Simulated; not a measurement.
Crystal: TaSe2.

```
CELL_PARAMETERS angstrom
3.50985 0.00000 0.00000
-1.75492 3.03962 0.00000
0.00000 0.00000 6.59960
ATOMIC_POSITIONS crystal
Ta 0.00000 0.00000 0.00000
Se 0.33333 0.66667 0.24661
Se 0.66667 0.33333 0.75339
```

The cell is a database's computed one.

- Program: an electronic-structure code
- Task: relaxation of cell and atoms
- Functional: PBE
- Dispersion: D4
- Potentials or basis: built-in PAW
- Cutoff: 420 eV (not typed: the program's choice for these potentials)
- k mesh: 9 × 9 × 4
- Occupations: fermi-dirac, width 0.05 eV
- Spin: no spin polarisation

At the start: volume 23.47 Å³/atom.

How do energy, volume and symmetry change on relaxing?

It ends after 6 steps and the volume is 21.43 Å³/atom (-8.7 %); space group P-3m1 (No. 164, to 0.05 Å).

Step by step:
```tsv
step	energy change (eV)	largest force (eV/Å)	volume (Å³)
1	0.0000	0.3108	70.41
2	-0.0476	0.0670	66.79
3	-0.0584	0.0023	64.29
4	-0.0589	0.0324	64.27
5	-0.0590	0.0001	64.28
6	-0.0582	0.0002	64.28
```

Final structure:
```yaml
crystal:
  lattice:
    - [3.44691, 0.00000, 0.00000]
    - [-1.72346, 2.98511, 0.00000]
    - [0.00000, 0.00000, 6.24751]
  atoms:
    - { symbol: Ta, position: [0.00000, 0.00000, 0.00000] }
    - { symbol: Se, position: [0.33333, 0.66667, 0.26744] }
    - { symbol: Se, position: [0.66667, 0.33333, 0.73256] }
```

Caveat: the plane-wave basis is chosen anew once the cell has moved, so the energies of steps on either side of that aren't comparable.

The PBE+D4 cell relaxation behind this (3 atoms in its input) needed 9 s (wall time) on 2 threads of Intel Xeon Platinum 8581C (Emerald Rapids), with a peak memory of 0.47 GiB. The command was `dft run input.yaml --threads 2 --pin off --max-ram 5120MiB --backend cpu --events-out ev --progress --plain --runs-dir out`. The host was shared, and the program was a development build.
